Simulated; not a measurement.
Independent-particle absorption of MgSe (P6_3mc, a = 4.256 Å, b = 4.256 Å, c = 6.865 Å, α = 90.00°, β = 90.00°, γ = 120.00°), no local fields or excitons, 0.1 eV broadening. Level of theory: DFT PBE, scalar-relativistic, plane waves, PAW.

Plane waves to 420 eV, a k mesh through Γ of 6×6×4 on the computed 4-atom cell and Gaussian smearing (0.02 eV); no spin polarisation. The spectrum is summed on a 9×9×6 mesh.

```
Mg Se
1.0
     4.25565    0.00000    0.00000
    -2.12783    3.68550    0.00000
     0.00000    0.00000    6.86488
Mg Se
2 2
Direct
  0.66667 0.33333 0.49810
  0.33333 0.66667 0.99810
  0.66667 0.33333 0.87690
  0.33333 0.66667 0.37690
```

```csv
photon energy (eV),"ε2,xx"
0.0,0.00
0.4,0.00
0.8,0.00
1.0,0.00
1.4,0.00
1.8,0.00
2.2,0.00
2.4,0.00
2.8,0.56
3.2,0.94
3.6,1.20
3.8,1.33
4.2,1.77
4.6,6.94
5.0,8.82
5.4,11.66
5.6,11.67
6.0,6.00
6.4,7.30
6.8,7.43
7.0,6.36
7.4,7.99
7.8,7.17
8.2,3.86
8.6,3.69
8.8,3.56
9.2,2.50
9.6,1.95
10.0,1.40
10.2,1.29
10.6,1.20
11.0,0.84
11.4,0.77
11.6,0.70
12.0,0.58
12.4,0.50
```

The strongest peak lies near 5.6 eV. ε∞ (xx, yy, zz) = 5.0, 5.0, 5.1.

This wurtzite form isn't the usual stable structure of the compound.

Cost: 1 run of about 3.2 core-minutes, on Intel Xeon Platinum 8259CL (Skylake/Cascade Lake) (shared hosts).